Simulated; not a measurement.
CdS with Sn replacing Cd: do the settings matter for the field gradients?

Cell: a supercell of CdS (wurtzite type, P6_3mc) built from a COD entry, with all atoms left at the host's positions.

```yaml
crystal:
  lattice:
    - [8.30000, 0.00000, 0.00000]
    - [-6.22500, 10.78202, 0.00000]
    - [0.00000, 0.00000, 13.47400]
  atoms:
    - { symbol: Sn, position: [0.16667, 0.22222, 0.00000] }
    - { symbol: Cd, position: [0.16667, 0.22222, 0.50000] }
    - { symbol: Cd, position: [0.16667, 0.55556, 0.00000] }
    - { symbol: Cd, position: [0.16667, 0.55556, 0.50000] }
    - { symbol: Cd, position: [0.16667, 0.88889, 0.00000] }
    - { symbol: Cd, position: [0.16667, 0.88889, 0.50000] }
    - { symbol: Cd, position: [0.66667, 0.22222, 0.00000] }
    - { symbol: Cd, position: [0.66667, 0.22222, 0.50000] }
    - { symbol: Cd, position: [0.66667, 0.55556, 0.00000] }
    - { symbol: Cd, position: [0.66667, 0.55556, 0.50000] }
    - { symbol: Cd, position: [0.66667, 0.88889, 0.00000] }
    - { symbol: Cd, position: [0.66667, 0.88889, 0.50000] }
    - { symbol: Cd, position: [0.33333, 0.11111, 0.25000] }
    - { symbol: Cd, position: [0.33333, 0.11111, 0.75000] }
    - { symbol: Cd, position: [0.33333, 0.44444, 0.25000] }
    - { symbol: Cd, position: [0.33333, 0.44444, 0.75000] }
    - { symbol: Cd, position: [0.33333, 0.77778, 0.25000] }
    - { symbol: Cd, position: [0.33333, 0.77778, 0.75000] }
    - { symbol: Cd, position: [0.83333, 0.11111, 0.25000] }
    - { symbol: Cd, position: [0.83333, 0.11111, 0.75000] }
    - { symbol: Cd, position: [0.83333, 0.44444, 0.25000] }
    - { symbol: Cd, position: [0.83333, 0.44444, 0.75000] }
    - { symbol: Cd, position: [0.83333, 0.77778, 0.25000] }
    - { symbol: Cd, position: [0.83333, 0.77778, 0.75000] }
    - { symbol: S, position: [0.16667, 0.22222, 0.18750] }
    - { symbol: S, position: [0.16667, 0.22222, 0.68750] }
    - { symbol: S, position: [0.16667, 0.55556, 0.18750] }
    - { symbol: S, position: [0.16667, 0.55556, 0.68750] }
    - { symbol: S, position: [0.16667, 0.88889, 0.18750] }
    - { symbol: S, position: [0.16667, 0.88889, 0.68750] }
    - { symbol: S, position: [0.66667, 0.22222, 0.18750] }
    - { symbol: S, position: [0.66667, 0.22222, 0.68750] }
    - { symbol: S, position: [0.66667, 0.55556, 0.18750] }
    - { symbol: S, position: [0.66667, 0.55556, 0.68750] }
    - { symbol: S, position: [0.66667, 0.88889, 0.18750] }
    - { symbol: S, position: [0.66667, 0.88889, 0.68750] }
    - { symbol: S, position: [0.33333, 0.11111, 0.43750] }
    - { symbol: S, position: [0.33333, 0.11111, 0.93750] }
    - { symbol: S, position: [0.33333, 0.44444, 0.43750] }
    - { symbol: S, position: [0.33333, 0.44444, 0.93750] }
    - { symbol: S, position: [0.33333, 0.77778, 0.43750] }
    - { symbol: S, position: [0.33333, 0.77778, 0.93750] }
    - { symbol: S, position: [0.83333, 0.11111, 0.43750] }
    - { symbol: S, position: [0.83333, 0.11111, 0.93750] }
    - { symbol: S, position: [0.83333, 0.44444, 0.43750] }
    - { symbol: S, position: [0.83333, 0.44444, 0.93750] }
    - { symbol: S, position: [0.83333, 0.77778, 0.43750] }
    - { symbol: S, position: [0.83333, 0.77778, 0.93750] }
```

Atoms are numbered from 1 in the order listed; like atoms form one site, named after its first atom.

Reference run. All values are calculated (DFT, PBE, plane waves and PAW, scalar-relativistic, 420 eV cutoff, Γ-centred 3×2×2 k-points, Fermi–Dirac smearing 0.01 eV), not measured.

(1) The input is changed as follows: `kpoints.mp_grid.grid`: [3, 2, 2] → [2, 2, 2]. What happens to V_zz (10²¹ V/m²) and η?

Results:

(1) 

```
site  atom  V_zz reference  η reference  V_zz changed  η changed
  Sn     1           -0.25         0.61         -0.54       0.37
 Cd6     6           -0.35         0.06         -0.29       0.84
Cd16    16            0.53         0.24          0.66       0.10
Cd24    24           -0.28         0.05         -0.21       1.00
 S25    25            0.26         0.14          0.45       0.41
 S30    30            0.16         0.93         -0.35       0.46
 S33    33            0.19         0.73         -0.32       0.92
 S36    36            0.17         0.68         -0.34       0.57
 S38    38           -0.19         0.59          0.14       0.21
 S39    39            0.30         0.04          0.41       0.75
 S40    40           -0.16         0.61         -0.18       0.89
 S44    44           -0.22         0.36          0.11       0.36
 S45    45            0.23         0.43         -0.36       0.80
 S47    47            0.24         0.21          0.33       0.73
```

The largest change of V_zz along a kept axis is on S38, from -0.19 to 0.14. Where |V_zz| stays above 0.1 and the axes keep their order, η moves most on Cd24, from 0.05 to 1.00. On Cd16, S39, S25, Sn, S47, S38 V_xx and V_yy change places (or their axes turn by over 50°), so the two values of η hide a larger change. V_zz changes sign on S44 (axis turned by 36°), S38 (axis turned by 23°). On S45, S33, S36, S30, S40, Cd8, Cd2, Cd22 and 5 more sites (not all in the table) the largest principal value lies along another axis in the second run, so the two V_zz can't be compared directly. The table leaves out 34 of the 48 sites, with |V_zz| up to 1.25; their tensors move by 0.22 at most along any direction. The statements above cover all sites. SCF iterations: 9 and 12. In the changed run the k-mesh is coarser than the standard one, so its values aren't converged ones.

On the reference run: The run isn't spin-polarised, and a state with spin may lie lower. The defect repeats with the cell of 48 atoms, so it feels its images: sites between two images don't show the values beside a lone defect, and zeros or small values of η there can come from the images' arrangement. Cd and S carry a gradient in the pure host already, so the values there aren't the defect's effect alone. The shape of the repeated cell lowers the symmetry of the defect's site from 3m to 1, so η and the spread among like neighbours partly reflect the cell. The defect cell has no gap above 0.1 eV on its mesh, so the values can hang on the smearing and the k-mesh. Without spin–orbit coupling (the program notes it for Cd and Sn) the gradients can shift by some per cent, and by up to a factor of two as the program warns. The neighbours have not yet relaxed around the defect (largest force 1.3 eV/Å), and relaxing can change the values around it severalfold.

Cost: of two timed runs behind this (inputs of 48 atoms), the shorter took 2.3 min of wall time and the longer 2.9 min, on 4 threads of Arm Neoverse V2. Launch command: `dft run input.yaml --threads 4 --pin off --max-ram 10240MiB --backend cpu --events-out ev --progress --plain --runs-dir out`. The machines were shared, so the times are rough. The program was a development build.
